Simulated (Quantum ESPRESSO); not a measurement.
# Ag2Pt3 in Quantum ESPRESSO: further runs, part 3 of 3

Quantum ESPRESSO 7.5. The steps go on from the part before.

### Step 4. Work function, PBE

File pw.in:

```
&CONTROL
  calculation = 'scf'
  prefix = 'pwscf'
  outdir = './tmp'
  pseudo_dir = './pseudo'
  tprnfor = .true.
  disk_io = 'low'
/
&SYSTEM
  ibrav = 0
  celldm(1) = 8
  nat = 5
  ntyp = 2
  ecutwfc = 84
  nbnd = 60
  occupations = 'smearing'
  smearing = 'fd'
  degauss = 0.00367493
  assume_isolated = 'esm'
  esm_bc = 'bc1'
/
&ELECTRONS
  conv_thr = 5d-09
  electron_maxstep = 150
  mixing_beta = 0.3
  mixing_mode = 'local-TF'
/
ATOMIC_SPECIES
Pt   195.0840 Pt.upf
Ag   107.8682 Ag.upf
CELL_PARAMETERS alat
  0.6573995316831   0.0000000000000   0.0000000000000
 -0.3286997658415   0.5693246948851   0.0000000000000
  0.0000000000000   0.0000000000000   5.8085960745642
ATOMIC_POSITIONS crystal
Pt     0.6666666700    0.3333333400   -0.1950006130
Ag     0.0000000000    0.0000000000   -0.0975003065
Pt     0.6666666700    0.3333333400    0.0000000000
Ag     0.0000000000    0.0000000000    0.0975003065
Pt     0.6666666700    0.3333333400    0.1950006130
K_POINTS automatic
11 11 1 0 0 0
```

File pp_density.in:

```
&INPUTPP
  prefix = 'pwscf'
  outdir = './tmp'
  filplot = 'density.dat'
  plot_num = 0
/
&PLOT
  nfile = 1
  filepp(1) = 'density.dat'
  iflag = 3
  output_format = 6
  fileout = 'density.cube'
/
```

File pp_potential.in:

```
&INPUTPP
  prefix = 'pwscf'
  outdir = './tmp'
  filplot = 'potential.dat'
  plot_num = 11
/
&PLOT
  nfile = 1
  filepp(1) = 'potential.dat'
  iflag = 3
  output_format = 6
  fileout = 'potential.cube'
/
```

File pp_elf.in:

```
&INPUTPP
  prefix = 'pwscf'
  outdir = './tmp'
  filplot = 'elf.dat'
  plot_num = 8
/
&PLOT
  nfile = 1
  filepp(1) = 'elf.dat'
  iflag = 3
  output_format = 6
  fileout = 'elf.cube'
/
```

Potentials or basis: PseudoDojo 0.4.1 SR PBE standard.

Run with:

```
$ OMP_NUM_THREADS=1 mpirun -n 2 pw.x -nk 2 -in pw.in > pw.out
$ OMP_NUM_THREADS=1 mpirun -n 1 pp.x -in pp_density.in > pp_density.out
$ OMP_NUM_THREADS=1 mpirun -n 1 pp.x -in pp_potential.in > pp_potential.out
$ OMP_NUM_THREADS=1 mpirun -n 1 pp.x -in pp_elf.in > pp_elf.out
```

pw.out:

```text
This program is part of the open-source Quantum ESPRESSO suite
     for quantum simulation of materials; please cite
         "P. Giannozzi et al., J. Phys.:Condens. Matter 21 395502 (2009);
         "P. Giannozzi et al., J. Phys.:Condens. Matter 29 465901 (2017);
         "P. Giannozzi et al., J. Chem. Phys. 152 154105 (2020);
     in publications or presentations arising from this work. More details at

     Message from routine setup:
     using ibrav=0 with symmetry is DISCOURAGED, use correct ibrav instead

     K-points division:     npool     =       2
     Subspace diagonalization in iterative solution of the eigenvalue problem:
     a serial algorithm will be used

     G-vector sticks info
     --------------------
     sticks:   dense  smooth     PW     G-vecs:    dense   smooth      PW
     Sum         649     649    187               116047   116047   18405

     Using Slab Decomposition

     bravais-lattice index     =            0
     lattice parameter (alat)  =       8.0000  a.u.
     unit-cell volume          =    1113.0907 (a.u.)^3
     number of atoms/cell      =            5
     number of atomic types    =            2
     number of electrons       =        92.00
     number of Kohn-Sham states=           60
     kinetic-energy cutoff     =      84.0000  Ry
     charge density cutoff     =     336.0000  Ry
     scf convergence threshold =      5.0E-09
     mixing beta               =       0.3000
     number of iterations used =            8  local-TF  mixing
     Exchange-correlation= PBE
                           (   1   4   3   4   0   0   0)

     Effective Screening Medium Method
     =================================
     Boundary Conditions: Vacuum-Slab-Vacuum
     total charge in unit cell        =   0.0000
     grid points for fit at edges     =        4

     celldm(1)=   8.000000  celldm(2)=   0.000000  celldm(3)=   0.000000
     celldm(4)=   0.000000  celldm(5)=   0.000000  celldm(6)=   0.000000

     crystal axes: (cart. coord. in units of alat)
               a(1) = (   0.657400   0.000000   0.000000 )
               a(2) = (  -0.328700   0.569325   0.000000 )
               a(3) = (   0.000000   0.000000   5.808596 )

     reciprocal axes: (cart. coord. in units 2 pi/alat)
               b(1) = (  1.521145  0.878233 -0.000000 )
               b(2) = (  0.000000  1.756467  0.000000 )
               b(3) = (  0.000000 -0.000000  0.172159 )

     PseudoPot. # 1 for Pt read from file:
     Pt.upf
     Pseudo is Norm-conserving + core correction, Zval = 18.0
     Generated using ONCVPSP code by D. R. Hamann
     Using radial grid of 1374 points,  8 beta functions with:
                l(1) =   0
                l(2) =   0
                l(3) =   1
                l(4) =   1
                l(5) =   2
                l(6) =   2
                l(7) =   3
                l(8) =   3

     PseudoPot. # 2 for Ag read from file:
     Ag.upf
     Pseudo is Norm-conserving + core correction, Zval = 19.0
     Generated using ONCVPSP code by D. R. Hamann
     Using radial grid of 1538 points,  6 beta functions with:
                l(1) =   0
                l(2) =   0
                l(3) =   1
                l(4) =   1
                l(5) =   2
                l(6) =   2

     atomic species   valence    mass     pseudopotential
     Pt               18.00   195.08400     Pt( 1.00)
     Ag               19.00   107.86820     Ag( 1.00)

     12 Sym. Ops. (no inversion) found

   Cartesian axes

     site n.     atom                  positions (alat units)
         1        Pt     tau(   1) = (   0.3286998   0.1897749  -1.1326798  )
         2        Ag     tau(   2) = (   0.0000000   0.0000000  -0.5663399  )
         3        Pt     tau(   3) = (   0.3286998   0.1897749   0.0000000  )
         4        Ag     tau(   4) = (   0.0000000   0.0000000   0.5663399  )
         5        Pt     tau(   5) = (   0.3286998   0.1897749   1.1326798  )

     number of k points=    16  Fermi-Dirac smearing, width (Ry)=  0.0037
                       cart. coord. in units 2pi/alat
        k(    1) = (   0.0000000   0.0000000   0.0000000), wk =   0.0165289
        k(    2) = (   0.0000000   0.1596788   0.0000000), wk =   0.0991736
        k(    3) = (   0.0000000   0.3193576   0.0000000), wk =   0.0991736
        k(    4) = (   0.0000000   0.4790364   0.0000000), wk =   0.0991736
        k(    5) = (   0.0000000   0.6387152   0.0000000), wk =   0.0991736
        k(    6) = (   0.0000000   0.7983941   0.0000000), wk =   0.0991736
[... 8 lines left out ...]
        k(   15) = (   0.4148577   0.7185547   0.0000000), wk =   0.0991736
        k(   16) = (   0.4148577   0.8782335   0.0000000), wk =   0.0991736

     Dense  grid:   116047 G-vectors     FFT dimensions: (  32,  32, 288)

     Initial potential from superposition of free atoms

     starting charge      91.9986, renormalised to      92.0000

     negative rho (up, down):  1.515E-05 0.000E+00
     Starting wfcs are   50 randomized atomic wfcs +   10 random wfcs

     Self-consistent Calculation

     iteration #  1     ecut=    84.00 Ry     beta= 0.30
     Davidson diagonalization with overlap
     c_bands:  5 eigenvalues not converged
     c_bands:  1 eigenvalues not converged
     c_bands:  5 eigenvalues not converged
     c_bands:  4 eigenvalues not converged
     c_bands:  2 eigenvalues not converged
     ethr =  1.00E-02,  avg # of iterations = 16.0

     Threshold (ethr) on eigenvalues was too large:
     Diagonalizing with lowered threshold

     Davidson diagonalization with overlap
     c_bands:  5 eigenvalues not converged
     c_bands:  5 eigenvalues not converged
     c_bands:  4 eigenvalues not converged
     c_bands:  4 eigenvalues not converged
     c_bands:  2 eigenvalues not converged
     c_bands:  5 eigenvalues not converged
     c_bands:  2 eigenvalues not converged
     ethr =  2.66E-04,  avg # of iterations = 25.5

     negative rho (up, down):  1.834E-04 0.000E+00

     total energy              =   -1403.60030241 Ry
     estimated scf accuracy    <       0.29039979 Ry

     iteration #  2     ecut=    84.00 Ry     beta= 0.30
     Davidson diagonalization with overlap
     c_bands:  2 eigenvalues not converged
     ethr =  3.16E-04,  avg # of iterations =  6.6
[... 167 lines left out ...]
     total energy              =   -1403.57028969 Ry
     estimated scf accuracy    <       0.00000004 Ry

     iteration # 21     ecut=    84.00 Ry     beta= 0.30
     Davidson diagonalization with overlap
     ethr =  3.41E-11,  avg # of iterations =  3.2

     total energy              =   -1403.57028898 Ry
     estimated scf accuracy    <       0.00000001 Ry

     iteration # 22     ecut=    84.00 Ry     beta= 0.30
     Davidson diagonalization with overlap
     ethr =  1.12E-11,  avg # of iterations =  5.3

     End of self-consistent calculation

          k = 0.0000 0.0000 0.0000 ( 14577 PWs)   bands (ev):

  -103.7637-103.5618-103.5618 -97.2734 -97.2734 -60.7297 -60.7278 -60.6743
   -60.6743 -60.6742 -60.6742 -57.8169 -57.8169 -57.7434 -57.6892 -57.6892
   -57.6892 -57.6892 -57.3525 -57.3525 -14.0657 -13.2617 -12.9343 -11.9986
   -11.9770 -10.0564 -10.0564 -10.0307 -10.0307  -9.8703  -9.8208  -9.1307
    -9.1307  -8.9695  -8.9695  -8.8074  -8.4933  -8.4933  -8.3067  -8.3067
    -8.1577  -8.1577  -7.8204  -6.2921  -6.2921  -5.9711  -5.9711  -5.9703
    -5.9703  -5.7789  -5.1382  -0.5144   0.0206   0.3090   1.6240   2.2597
     4.1324   4.7165   7.2824   7.8250

          k = 0.0000 0.1597 0.0000 ( 14537 PWs)   bands (ev):

  -103.7621-103.5601-103.5601 -97.2718 -97.2718 -60.7276 -60.7259 -60.6897
   -60.6897 -60.6781 -60.6781 -57.8447 -57.8238 -57.7400 -57.7168 -57.7168
   -57.6960 -57.6960 -57.3491 -57.3491 -13.7870 -12.9800 -12.6430 -11.7943
   -11.7526 -10.1489 -10.1482  -9.9177  -9.8902  -9.8680  -9.7308  -9.4995
    -9.2595  -9.0809  -8.9802  -8.7163  -8.6029  -8.4844  -8.2870  -8.1345
    -8.0245  -8.0196  -7.8160  -6.7448  -6.7241  -6.3303  -6.0433  -6.0143
    -6.0127  -4.9305  -4.1644  -0.3625   0.2311   0.4892   1.8529   2.4420
     4.3768   4.9126   7.5187   7.9923
[... 135 lines left out ...]
  -103.7415-103.5395-103.5395 -97.2522 -97.2522 -60.8322 -60.8319 -60.7731
   -60.7730 -60.7024 -60.7020 -58.0975 -57.9926 -57.9691 -57.9691 -57.8644
   -57.8644 -57.6982 -57.3068 -57.3068 -11.1006 -11.0288 -10.7374 -10.7055
   -10.5423 -10.5334 -10.2389 -10.1746 -10.0041  -9.8820  -9.3489  -9.2164
    -8.9578  -8.6259  -8.4041  -8.3303  -8.3086  -8.0620  -7.6693  -7.4118
    -7.2977  -7.1586  -6.8645  -6.5172  -6.2679  -3.1318  -2.8055  -1.7291
    -0.8216   0.4485   0.7386   1.3277   1.8286   2.0549   2.6187   3.3586
     4.1434   4.2643   4.6112   5.4334

          k = 0.4149 0.8782 0.0000 ( 14438 PWs)   bands (ev):

  -103.7404-103.5384-103.5384 -97.2511 -97.2511 -60.8275 -60.8272 -60.7904
   -60.7903 -60.7012 -60.7006 -58.0891 -58.0234 -57.9607 -57.9606 -57.8951
   -57.8951 -57.6960 -57.3046 -57.3046 -11.0076 -10.9903 -10.6565 -10.5728
   -10.4953 -10.4319 -10.4069 -10.3151  -9.9999  -9.8684  -9.2377  -9.1286
    -8.8146  -8.5926  -8.2912  -8.2647  -8.1466  -8.0688  -7.6977  -7.3753
    -7.3211  -7.2960  -6.8270  -6.4932  -6.3030  -1.7352  -1.3973  -1.0709
    -0.1519   0.0020   0.6004   0.7975   0.8778   1.9512   2.6463   2.7057
     3.4249   4.0707   4.6262   4.8544

     the Fermi energy is    -5.7998 ev

!    total energy              =   -1403.57028743 Ry
     estimated scf accuracy    <          1.7E-09 Ry
     smearing contrib. (-TS)   =      -0.00255886 Ry
     internal energy E=F+TS    =   -1403.56772857 Ry

     The total energy is F=E-TS. E is the sum of the following terms:
     one-electron contribution =   32454.17348838 Ry
     hartree contribution      =  -16256.52134910 Ry
     xc contribution           =    -235.17200482 Ry
     ewald contribution        =  -17366.04786303 Ry

     convergence has been achieved in  22 iterations

     Forces acting on atoms (cartesian axes, Ry/au):

     atom    1 type  1   force =     0.00000000    0.00000000   -0.00103926
     atom    2 type  2   force =     0.00000000    0.00000000   -0.00358255
     atom    3 type  1   force =     0.00000000   -0.00000000    0.00000000
     atom    4 type  2   force =     0.00000000   -0.00000000    0.00358255
     atom    5 type  1   force =     0.00000000   -0.00000000    0.00103926

     Total force =     0.005275     Total SCF correction =     0.000153

=------------------------------------------------------------------------------=
   JOB DONE.
=------------------------------------------------------------------------------=
```

Wall time 5.3 min (2 MPI ranks of Arm Neoverse V2, shared host); peak memory 0.66 GiB.

What came out:

```
Free energy                     : -19096.5466 eV
Largest force                   : 0.092 eV/Å
Band gap on the k mesh          : none (metal or under the smearing width)
Work function of the upper face : 5.80 eV
Work function of the lower face : 5.80 eV
```

Forces on the atoms (eV/Å):
```
Pt   0.000  0.000 -0.027
Ag   0.000  0.000 -0.092
Pt   0.000  0.000  0.000
Ag   0.000  0.000  0.092
Pt   0.000  0.000  0.027
```

### Step 5. Overview

```tsv
boundary across the vacuum	tefield	dipfield	emaxpos	eopreg	gap on the mesh (eV)	largest force (eV/Å)	work function (eV)
none	-	-	-	-	none	0.09	5.80
dipole	yes	yes	0.9796	0.0407	none	0.09	5.80
esm	-	-	-	-	none	0.09	5.80
```

Alike in all rows: task work function; level PBE; potentials or basis PseudoDojo 0.4.1 SR PBE standard; no spin polarisation; cell as given; k mesh 11 × 11 × 1; cutoff (eV) 1143; smearing fermi-dirac 0.05 eV.

Every run on the cell as given and a fine mesh finds a metal.

Total energies depend on the potentials used, so only differences within one code and one set of settings carry meaning.
